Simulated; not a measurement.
Input and command of a calculation (plane waves; scalar-relativistic PAW potentials unless the input names others):

```yaml
crystal:
  lattice:
    - [-1.7024295083, 1.5325909351, 1.6175102217]
    - [1.7024295083, -1.5325909351, 1.6175102217]
    - [1.7024295083, 1.5325909351, -1.6175102217]
  atoms:
    - { symbol: Al, position: [0.0, 0.0, 0.0] }
basis:
  ecutwfc: 420
kpoints:
  mp_grid: { grid: [26, 26, 26] }
hamiltonian:
  xc: pbe
scf:
  max_iter: 75
output:
  forces: true
  eigenvalues: true
  stress: true
```

```bash
dft run input.yaml --threads 1 --pin off --max-ram 2560MiB --backend cpu --events-out ev --progress --plain --runs-dir out
```

Problem. Will this input run?

Solution. The program refuses it, because of no occupation method (scf.occupations: {"method": "gaussian", "width": 0.15} → not typed). With the sound run's settings it is accepted.

Abridged log:
```
Error: YAML parse error: `scf.occupations.method` is required: fixed only where the cell keeps a band gap throughout the run, explicit beside scf.occupations.values (under evaluate: without them), else a smearing such as fermi_dirac (scf.occupations.width is optional; its entry in the input reference gives the default)
```